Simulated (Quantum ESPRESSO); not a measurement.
LaBi:

```
Bi La
1.0
     0.00000    3.28250    3.28250
     3.28250    0.00000    3.28250
     3.28250    3.28250    0.00000
Bi La
1 1
Direct
  0.49889 0.50429 0.47863
  0.00438 0.00428 0.99654
```

The cell isn't the ideal one: atoms moved at random, drawn with an rms of 0.05 Å.

Below is the output of Quantum ESPRESSO 7.5 for this cell. Logs are shortened: lines on timing, memory, paths and dates and some standing lists are left out, and cuts for length are marked.

```text
This program is part of the open-source Quantum ESPRESSO suite
     for quantum simulation of materials; please cite
[... 10 lines left out ...]
     --------------------
     sticks:   dense  smooth     PW     G-vecs:    dense   smooth      PW
     Sum        2347    2347    649                74633    74633   11017

     Using Slab Decomposition

     bravais-lattice index     =            0
     lattice parameter (alat)  =       8.7724  a.u.
     unit-cell volume          =     477.3543 (a.u.)^3
     number of atoms/cell      =            2
     number of atomic types    =            2
     number of electrons       =        26.00
     number of Kohn-Sham states=           20
     kinetic-energy cutoff     =     110.0000  Ry
     charge density cutoff     =     440.0000  Ry
     scf convergence threshold =      4.0E-10
     mixing beta               =       0.5000
     number of iterations used =            8  plain     mixing
     Exchange-correlation= PBESOL
                           (   1   4  10   8   0   0   0)

     celldm(1)=   8.772404  celldm(2)=   0.000000  celldm(3)=   0.000000
     celldm(4)=   0.000000  celldm(5)=   0.000000  celldm(6)=   0.000000

     crystal axes: (cart. coord. in units of alat)
               a(1) = (   0.000000   0.707107   0.707107 )
               a(2) = (   0.707107   0.000000   0.707107 )
               a(3) = (   0.707107   0.707107   0.000000 )

     reciprocal axes: (cart. coord. in units 2 pi/alat)
               b(1) = ( -0.707107  0.707107  0.707107 )
               b(2) = (  0.707107 -0.707107  0.707107 )
               b(3) = (  0.707107  0.707107 -0.707107 )

     PseudoPot. # 1 for Bi read from file:
     Bi.upf
     Pseudo is Norm-conserving + core correction, Zval = 15.0
     Generated using ONCVPSP code by D. R. Hamann
     Using radial grid of 1472 points,  6 beta functions with:
                l(1) =   0
                l(2) =   0
                l(3) =   1
                l(4) =   1
                l(5) =   2
                l(6) =   2

     PseudoPot. # 2 for La read from file:
     La.upf
     Pseudo is Norm-conserving + core correction, Zval = 11.0
     Generated using ONCVPSP code by D. R. Hamann
     Using radial grid of 1812 points,  8 beta functions with:
                l(1) =   0
                l(2) =   0
                l(3) =   1
                l(4) =   1
                l(5) =   2
                l(6) =   2
                l(7) =   3
                l(8) =   3

     atomic species   valence    mass     pseudopotential
     Bi               15.00   208.98040     Bi( 1.00)
     La               11.00   138.90550     La( 1.00)

     No symmetry found

   Cartesian axes

     site n.     atom                  positions (alat units)
         1        Bi     tau(   1) = (   0.6950301   0.6912160   0.7093540  )
         2        La     tau(   2) = (   0.0005777   0.0006505   0.0061200  )

     number of k points=   172  Fermi-Dirac smearing, width (Ry)=  0.0037

     Number of k-points >= 100: set verbosity='high' to print them.

     Dense  grid:    74633 G-vectors     FFT dimensions: (  60,  60,  60)

     Initial potential from superposition of free atoms

     starting charge      25.9911, renormalised to      26.0000
     Starting wfcs are   19 randomized atomic wfcs +    1 random wfcs

     Self-consistent Calculation

     iteration #  1     ecut=   110.00 Ry     beta= 0.50
     Davidson diagonalization with overlap
     ethr =  1.00E-02,  avg # of iterations =  8.6

     Threshold (ethr) on eigenvalues was too large:
     Diagonalizing with lowered threshold

     Davidson diagonalization with overlap
     c_bands:  3 eigenvalues not converged
     c_bands:  3 eigenvalues not converged
     c_bands:  3 eigenvalues not converged
     c_bands:  4 eigenvalues not converged
     c_bands:  3 eigenvalues not converged
     c_bands:  1 eigenvalues not converged
[... 32 lines left out ...]
     c_bands:  3 eigenvalues not converged
     c_bands:  3 eigenvalues not converged
[... 157 lines left out ...]
     iteration #  8     ecut=   110.00 Ry     beta= 0.50
     Davidson diagonalization with overlap
     c_bands:  1 eigenvalues not converged
     c_bands:  1 eigenvalues not converged
     c_bands:  1 eigenvalues not converged
     c_bands:  1 eigenvalues not converged
     c_bands:  2 eigenvalues not converged
     c_bands:  1 eigenvalues not converged
     ethr =  4.86E-11,  avg # of iterations =  7.9

     total energy              =    -234.23668345 Ry
     estimated scf accuracy    <       0.00000001 Ry

     iteration #  9     ecut=   110.00 Ry     beta= 0.50
     Davidson diagonalization with overlap
     ethr =  4.24E-11,  avg # of iterations =  3.4

     total energy              =    -234.23668346 Ry
     estimated scf accuracy    <          5.4E-10 Ry

     iteration # 10     ecut=   110.00 Ry     beta= 0.50
     Davidson diagonalization with overlap
     c_bands:  1 eigenvalues not converged
     c_bands:  1 eigenvalues not converged
     ethr =  2.06E-12,  avg # of iterations =  4.1

     End of self-consistent calculation

     Number of k-points >= 100: set verbosity='high' to print the bands.

     the Fermi energy is    10.2885 ev

!    total energy              =    -234.23668346 Ry
     estimated scf accuracy    <          5.0E-12 Ry
     smearing contrib. (-TS)   =      -0.00017445 Ry
     internal energy E=F+TS    =    -234.23650900 Ry

     The total energy is F=E-TS. E is the sum of the following terms:
     one-electron contribution =     -62.63711654 Ry
     hartree contribution      =      44.86178110 Ry
     xc contribution           =     -59.65429683 Ry
     ewald contribution        =    -156.80687674 Ry

     convergence has been achieved in  10 iterations

     Forces acting on atoms (cartesian axes, Ry/au):

     atom    1 type  1   force =     0.00808592    0.01061384    0.00245884
     atom    2 type  2   force =    -0.00808592   -0.01061384   -0.00245884

     Total force =     0.019188     Total SCF correction =     0.000010

     Computing stress (Cartesian axis) and pressure

          total   stress  (Ry/bohr**3)                   (kbar)     P=       -0.78
  -0.00000453  -0.00000760  -0.00000170           -0.67       -1.12       -0.25
  -0.00000760   0.00000502  -0.00000228           -1.12        0.74       -0.34
  -0.00000170  -0.00000228  -0.00001645           -0.25       -0.34       -2.42

=------------------------------------------------------------------------------=
   JOB DONE.
=------------------------------------------------------------------------------=
```

Problem. Write the input and the command behind it.

Solution. Single point with PBEsol, no spin polarisation. The files as run (others can give the same):

pw.in
```
&CONTROL
  calculation = 'scf'
  prefix = 'pwscf'
  outdir = './tmp'
  pseudo_dir = './pseudo'
  tprnfor = .true.
  tstress = .true.
  disk_io = 'nowf'
/
&SYSTEM
  ibrav = 0
  nat = 2
  ntyp = 2
  ecutwfc = 110
  nbnd = 20
  occupations = 'smearing'
  smearing = 'fd'
  degauss = 0.00367493
/
&ELECTRONS
  conv_thr = 4d-10
  electron_maxstep = 120
  mixing_beta = 0.5
/
ATOMIC_SPECIES
Bi   208.9804 Bi.upf
La   138.9055 La.upf
CELL_PARAMETERS angstrom
   0.0000000000    3.2825000000    3.2825000000
   3.2825000000    0.0000000000    3.2825000000
   3.2825000000    3.2825000000    0.0000000000
ATOMIC_POSITIONS crystal
Bi     0.4988920000    0.5042860000    0.4786350000
La     0.0043790000    0.0042760000   -0.0034590000
K_POINTS automatic
7 7 7 0 0 0
```

Potentials or basis: PseudoDojo 0.4.1 SR PBEsol standard.
Run with:
```sh
$ OMP_NUM_THREADS=1 mpirun -n 2 pw.x -nk 2 -in pw.in > pw.out
```

Caveat: spin-orbit coupling is left out, which moves the levels of the heavy elements.

Time and hardware: the PBEsol single point behind this (2 atoms in its input) took 2.3 min of wall time on 2 MPI ranks of AMD EPYC 9R45 (Zen 5). The host was shared, so the time is rough.
